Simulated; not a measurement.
BaSi2: frozen-core PAW against all-electron methods

```
Ba Si
1.0
     4.04700    0.00000    0.00000
    -2.02350    3.50480    0.00000
     0.00000    0.00000    5.33000
Ba Si
1 2
Direct
  0.00000 0.00000 0.00000
  0.33333 0.66667 0.43200
  0.66667 0.33333 0.56800
```

Atoms are numbered in the order listed.

The cell is COD entry 1527353, as deposited and not checked against the literature; nothing was relaxed.

No spin–orbit coupling, which matters for the heavy atoms here.

All numbers are computed: DFT, PBE, PAW with the program's default frozen-core files, scalar-relativistic; DFT, PBE, all-electron PAW with datasets made for the crystal, scalar-relativistic; DFT, PBE, all-electron LAPW, scalar-relativistic.

For PAW: a Γ-centred 12×12×8 k mesh, Fermi–Dirac smearing of 0.08 eV, cutoff 420 eV, no spin polarisation. The crystal-made all-electron datasets (AE datasets) take a cutoff of 220 eV at this cell. LAPW targets a basis error of 1 meV/atom. The runs share mesh, smearing and spin set-up. Plane-wave (PAW) pressures include the program's estimate of the Pulay term.

Stress and pressure are positive in compression.

Levels count from the Fermi level.

```
                      quantity     PAW  AE datasets    LAPW
                pressure (GPa)    0.87         0.87    0.87
               stress xx (GPa)    0.95         0.95    0.96
               stress zz (GPa)    0.70         0.69    0.70
        force on Si2, z (eV/Å)   0.145        0.141   0.141
highest filled level at Γ (eV)  -1.174       -1.174  -1.174
  lowest empty level at Γ (eV)   0.375        0.383   0.383
highest filled level at A (eV)  -1.514       -1.512  -1.512
  lowest empty level at A (eV)   0.429        0.435   0.435
highest filled level at H (eV)  -1.412       -1.415  -1.415
  lowest empty level at H (eV)   1.838        1.838   1.838
```

PAW's pressure differs from the LAPW value by about 0.01 GPa or less. Datasets made for the crystal and LAPW share parts of one code, so their agreement isn't an independent check.

Time and hardware: 3 timed runs behind this (inputs of 3 atoms) needed 21 to 51 s of wall time each, on one thread (processor not recorded). The program was a development build.
